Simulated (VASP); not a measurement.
Runs of VASP 6.6.1 on InTe. The structure is cubic, space group Fm-3m (No. 225). The conventional cell has a = 6.160 Å, b = 6.160 Å, c = 6.160 Å, α = 90.00°, β = 90.00°, γ = 90.00°. Around Te (site symmetry m-3m) lie 6 In at 3.08 Å. Around In (site symmetry m-3m) lie 6 Te at 3.08 Å. 

```tsv
task	level	cell	k mesh	cutoff (eV)	smearing	grid for exact exchange (PRECFOCK)	exchange at q = 0	mesh quality	gap on the mesh (eV)	pressure (GPa)	relaxed volume (Å³/atom)
single point	PBE	as given	8 × 8 × 8	520	gaussian 0.028 eV	-	-	not flagged	none	3.0	-
relaxation of cell and atoms	PBE0	relaxed	4 × 4 × 4	600	fermi-dirac 0.05 eV	Fast	default	coarse	none	0.0	29.47
relaxation of cell and atoms	BLYP+D4	relaxed	8 × 8 × 8	600	fermi-dirac 0.05 eV	-	-	not flagged	none	0.0	(b)
band structure	PBE0	as given	4 × 4 × 4	520	fermi-dirac 0.05 eV	Fast	truncated	coarse	-	0.2	-
single point	PBE	as given	8 × 8 × 8	520	gaussian 0.014 eV	-	-	not flagged	none	3.0	-
relaxation of cell and atoms	BLYP+D3	relaxed	8 × 8 × 8	600	fermi-dirac 0.05 eV	-	-	not flagged	none	0.0	(a)
relaxation of cell and atoms	BLYP+D3(BJ)	relaxed	8 × 8 × 8	600	fermi-dirac 0.05 eV	-	-	not flagged	none	-0.1	30.31
```

Alike in all rows: potentials or basis VASP PAW PBE potentials, release 64 (Te, In_d); no spin polarisation.

**Question.** Fill in the values left out.

**Answer.** (a) 32.71; (b) 30.95.

Caveats: some runs use coarse meshes; the PAW data sets were made with another functional, which shifts forces and pressure a little (some runs); pairwise dispersion overbinds metals, which lowers pressure and volume (some runs); spin-orbit coupling is left out, which moves the levels of the heavy elements (some runs); the volume moved by +12 % from the deposited cell, more than functionals usually miss (some runs).

A k mesh can miss the band edges, and the runs leave out spin-orbit coupling on In, Te.

A gap of «none» marks a metal or a gap under the smearing width.

Wall time of the runs with 2 atoms in the input: PBE single point (2 runs), 14 to 20 s each; BLYP+D3 cell relaxation, 93 s; BLYP+D3(BJ) cell relaxation, 98 s; BLYP+D4 cell relaxation, 2.3 min; PBE0 cell relaxation, 11 min; PBE0 band structure, 25 min. They ran on one MPI rank of AMD EPYC 9R45 (Zen 5) or Intel Xeon Platinum 8488C (Sapphire Rapids). Launch command: `mpirun -np 1 vasp_std > vasp.out`. This isn't a like-for-like benchmark. The hosts were shared, so the times are rough.
